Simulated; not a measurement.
# ZrHg₃: one input, then a changed one

The cell comes from COD entry 1522700, which wasn't checked; take it as a given geometry.

First run: DFT, PBE, all-electron LAPW, scalar-relativistic.

Command: `dft run input.yaml --threads 1 --pin off --max-ram 3072MiB --backend cpu --events-out ev --progress --plain --runs-dir out` The run took 3.3 min on 1 thread of Arm Neoverse V2, on a shared host.

```yaml
crystal:
  lattice:
    - [4.3652, 0.0, 0.0]
    - [0.0, 4.3652, 0.0]
    - [0.0, 0.0, 4.3652]
  atoms:
    - { symbol: Zr, position: [0.0, 0.0, 0.0] }
    - { symbol: Hg, position: [0.0, 0.5, 0.5] }
    - { symbol: Hg, position: [0.5, 0.0, 0.5] }
    - { symbol: Hg, position: [0.5, 0.5, 0.0] }
kpoints:
  mp_grid: { grid: [8, 8, 8] }
  band_path:
    path:
      - [0.0, 0.0, 0.0]
      - [0.0, 0.5, 0.0]
      - [0.5, 0.5, 0.0]
      - [0.0, 0.0, 0.0]
      - [0.5, 0.5, 0.5]
      - [0.0, 0.5, 0.0]
      - [0.5, 0.5, 0.5]
      - [0.5, 0.5, 0.0]
    npoints: 14
scf:
  occupations: { method: fermi_dirac, width: 0.05 }
hamiltonian:
  xc: pbe
  pseudopotentials: { kind: all_electron, lapw: { basis_error: 0.0005 } }
output:
  forces: true
  stress: true
  eigenvalues: true
  fatbands: true
  populations: true
  dos: { projected: true, de: 0.2, e_range: [-14, 8] }
```

Result: converged; pressure 5.41 GPa; no gap on the k mesh; 11 SCF iterations.

No spin–orbit coupling, which matters for the heavy atoms here.

The input is then changed:

```diff
@@ -27,10 +27,10 @@
   xc: pbe
   pseudopotentials: { kind: all_electron, lapw: { basis_error: 0.0005 } }
+  hubbard: { sites: [{ species: Zr, l: d, u_eff: 1.0 }], double_counting: fll }
+  dispersion: d3bjatm
 output:
   forces: true
   stress: true
   eigenvalues: true
-  fatbands: true
   populations: true
-  dos: { projected: true, de: 0.2, e_range: [-14, 8] }
```

(1) What does the second run give?

Answers

(1) It converged; pressure 2.35 GPa; no gap on the k mesh; 11 SCF iterations.
